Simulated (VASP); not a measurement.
The system is Ta5Ga3.

```xyz
16
Lattice="7.6810 0.0000 0.0000 -3.8405 6.6519 0.0000 0.0000 0.0000 5.2800" Properties=species:S:1:pos:R:3 pbc="T T T"
Ta    0.0000    4.4346    0.0000
Ta    3.8405    2.2173    2.6400
Ta    3.8405    2.2173    0.0000
Ta    0.0000    4.4346    2.6400
Ta    1.7666    0.0000    1.3200
Ta    0.8833    1.5299    3.9600
Ta   -0.8833    1.5299    1.3200
Ta    5.9144    0.0000    3.9600
Ta    2.9572    5.1220    1.3200
Ta   -2.9572    5.1220    3.9600
Ga    4.6854    0.0000    1.3200
Ga    2.3427    4.0577    3.9600
Ga   -2.3427    4.0577    1.3200
Ga    2.9956    0.0000    3.9600
Ga    1.4978    2.5943    1.3200
Ga   -1.4978    2.5943    3.9600
```

```yaml
Program: VASP 6.6.1
Task: relaxation of cell and atoms
Functional: PBE
Potentials_or_basis: VASP PAW PBE potentials, release 64 (Ta_pv, Ga_d)
Cutoff: 520 eV
k_mesh: 4 × 4 × 5
Occupations: gaussian, width 0.1 eV
Spin: no spin polarisation
```

At the start: pressure 3.3 GPa; volume 16.86 Å³/atom.

Question: How do energy, volume and symmetry change on relaxing?

Answer: Over 21 steps the energy falls by 24.9 meV/atom and the volume is 17.13 Å³/atom (+1.6 %); space group P6_3/mcm (No. 193, to 0.05 Å).

The path:
```
step  energy change (eV)  largest force (eV/Å)  pressure (GPa)  volume (Å³)
   1              0.0000                1.0432            3.30       269.77
   2             -0.1192                0.2464           -6.04       283.55
   3             -0.2137                0.5344           -2.57       277.88
   4             -0.3536                0.1203            0.27       272.92
   5             -0.3537                0.1152            0.36       272.84
   6             -0.3637                0.0889           -0.20       273.63
   7             -0.3638                0.0809           -0.16       273.56
   8             -0.3669                0.0748            0.17       273.08
   9             -0.3691                0.0750            0.66       272.37
  10             -0.3702                0.0750            0.64       272.41
  11             -0.3734                0.0756            0.56       272.55
  12             -0.3793                0.0778            0.41       272.81
  13             -0.3888                0.0765            0.13       273.35
  14             -0.3953                0.0705           -0.31       274.43
  15             -0.3958                0.0538           -0.23       274.18
  16             -0.3983                0.0419            0.05       273.84
  17             -0.3983                0.0407            0.11       273.80
  18             -0.3983                0.0394            0.09       273.81
  19             -0.3986                0.0264           -0.04       274.01
  20             -0.3986                0.0204           -0.14       274.10
  21             -0.3987                0.0078           -0.04       274.02
```

Final structure:
```
Ta Ga
1.0
     7.73435    0.00000    0.00000
    -3.86718    6.69815    0.00000
     0.00000    0.00000    5.28931
Ta Ga
10 6
Direct
  0.33333 0.66667 0.00000
  0.66667 0.33333 0.50000
  0.66667 0.33333 0.00000
  0.33333 0.66667 0.50000
  0.24646 0.00000 0.25000
  0.24646 0.24646 0.75000
  0.00000 0.24646 0.25000
  0.75354 0.00000 0.75000
  0.75354 0.75354 0.25000
  0.00000 0.75354 0.75000
  0.60557 0.00000 0.25000
  0.60557 0.60557 0.75000
  0.00000 0.60557 0.25000
  0.39443 0.00000 0.75000
  0.39443 0.39443 0.25000
  0.00000 0.39443 0.75000
```

Time and hardware: the PBE cell relaxation behind this (16 atoms in its input) took 32 min on 4 MPI ranks of Intel Xeon Platinum 8259CL (Skylake/Cascade Lake). Launch command: `mpirun -np 4 vasp_std > vasp.out`. The host was shared with other jobs, which can slow a run.
